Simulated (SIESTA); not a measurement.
Crystal: CuWO4.

```
W Cu O
1.0
     4.69640    0.00000    0.00000
     0.20748    4.86918    0.00000
     0.73154    0.13478    5.78104
W Cu O
2 2 8
Direct
  0.98340 0.26700 0.82550
  0.01660 0.73300 0.17450
  0.50380 0.23620 0.33790
  0.49620 0.76380 0.66210
  0.21550 0.05120 0.09640
  0.78450 0.94880 0.90360
  0.27070 0.09560 0.61410
  0.72930 0.90440 0.38590
  0.77570 0.43240 0.12310
  0.22430 0.56760 0.87690
  0.75190 0.41710 0.64440
  0.24810 0.58290 0.35560
```

```yaml
Program: SIESTA 5.4.2
Task: single point
Functional: PBE
Potentials_or_basis: PseudoDojo 0.4 standard (PBE files)
Basis: DZP (energy shift 0.003 Ry; two zetas on semicore shells)
Grid_cutoff: 800 Ry
Energy_shift: 0.003 Ry
k_mesh: 6 × 6 × 5
Occupations: fermi-dirac, width 0.05 eV
Spin: no spin polarisation
```

On this cell: pressure 14.0 GPa; largest force 3.237 eV/Å; band gap on the k mesh none (metal or under the smearing width).

The same run follows on a disturbed copy (atoms moved at random, drawn with an rms of 0.05 Å):

```xyz
12
Lattice="4.6964 0.0000 0.0000 0.2075 4.8692 0.0000 0.7315 0.1348 5.7810" Properties=species:S:1:pos:R:3 pbc="T T T"
W     5.2637    1.3671    4.7731
W     0.3303    3.6002    1.0407
Cu    2.6796    1.1504    1.9453
Cu    2.9616    3.8677    3.8044
O     1.0625    0.2248    0.5256
O     4.5593    4.7457    5.2251
O     1.7595    0.5532    3.5034
O     3.8663    4.4474    2.2430
O     3.7795    2.1393    0.6788
O     1.7883    2.8734    5.1281
O     4.0695    2.1264    3.6751
O     1.6100    2.8697    2.0566
```

Question: What changes?

Answer: The energy (extrapolated to zero smearing) moves by +3.7 meV/atom; pressure 12.6 GPa; largest force 2.356 eV/Å; band gap on the k mesh none (metal or under the smearing width).

Forces in eV/Å, atoms in the order of the input:
```
W    0.840  0.199 -1.323
W    0.780  0.444  0.238
Cu  -0.717  1.762 -0.632
Cu   0.220 -2.018  1.195
O    0.775  1.079 -0.080
O   -1.387 -1.554  0.388
O   -1.200  0.585  0.873
O    0.726 -0.151 -0.315
O   -0.278 -0.829 -0.266
O    0.554  0.407 -0.387
O   -0.486  0.762 -0.297
O    0.174 -0.685  0.604
```

Stress tensor (GPa, compression positive):
```
10.78  2.19 -0.98
 2.19 15.54 -1.65
-0.98 -1.65 11.58
```

Caveats: short orbitals over semicore shells can move pressures by several GPa; the basis of atomic orbitals isn't converged, which shifts pressures, moduli and gaps; the run has no spin polarisation; semilocal functionals often make such compounds metallic where correlation or magnetic order opens a gap, which also shifts bond lengths; forces of over 1 eV/Å show positions far from the minimum, so gaps and moduli don't describe the material at rest (some runs).

Of two timed runs behind this (PBE single point; inputs of 12 atoms), the shorter needed 3.5 min of wall time and the longer 3.6 min, on one thread of Arm Neoverse V2. Launch command: `siesta < CuWO4.fdf > CuWO4.out 2>&1`. The hosts were shared, so the times are rough.
